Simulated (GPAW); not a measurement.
TbO2:

```
Tb O
1.0
     0.00000    2.61000    2.61000
     2.61000    0.00000    2.61000
     2.61000    2.61000    0.00000
Tb O
1 2
Direct
  0.00000 0.00000 0.00000
  0.75000 0.75000 0.75000
  0.25000 0.25000 0.25000
```

| Quantity | Value |
| --- | --- |
| Program | GPAW 26.7.0 |
| Task | single point |
| Functional | PBE |
| Potentials or basis | GPAW PAW data sets (gpaw-data 1.2.1) |
| Cutoff | 800 eV |
| Basis | pw |
| k mesh | 9 × 9 × 9 |
| Occupations | fermi-dirac, width 0.05 eV |
| Spin | collinear spin, ferromagnetic start |
| Starting moments | [6.0, 0.0, 0.0] μB |

On this cell: pressure 13.9 GPa; largest force zero by symmetry; net moment 6.98 μB per cell; site moments Tb +6.23; O +0.22 μB; band gap on the k mesh 0.22 eV, indirect (least direct gap 0.27 eV).

The same run follows on a disturbed copy (atoms moved at random, drawn with an rms of 0.05 Å):

```
Tb O
1.0
     0.00000    2.61000    2.61000
     2.61000    0.00000    2.61000
     2.61000    2.61000    0.00000
Tb O
1 2
Cartesian
  -0.0118 0.0908 -0.0087
  3.9048 3.8995 3.9220
  1.3077 1.2960 1.2927
```

Q: What does the disturbed cell give?

A: The energy moves by +16.3 meV/atom; pressure 14.9 GPa; largest force 0.925 eV/Å; net moment 6.99 μB per cell; site moments Tb +6.23; O +0.22 μB; band gap on the k mesh 0.24 eV, indirect (least direct gap 0.31 eV).

Forces on the atoms (eV/Å):
```
Tb   0.035 -0.921  0.079
O    0.093  0.510 -0.172
O   -0.128  0.411  0.093
```

Stress tensor (GPa, compression positive):
```
15.11  0.47 -0.19
 0.47 14.52 -0.46
-0.19 -0.46 15.12
```

Caveats: one-centre terms of the f shell are cut off; the magnetic or orbital state may not be the lowest; spin-orbit coupling is left out, which moves the levels of the heavy elements; an odd mesh through Γ misses points on the zone boundary, where band edges often lie; without U or exact exchange the f levels are misplaced, which can shift volumes.

Of two timed runs behind this (PBE single point; inputs of 3 atoms), the shorter took 89 s of wall time and the longer 22 min, on one thread of Arm Neoverse V1 or Intel Xeon Platinum 8488C (Sapphire Rapids). The hosts were shared with other jobs, which can slow a run.
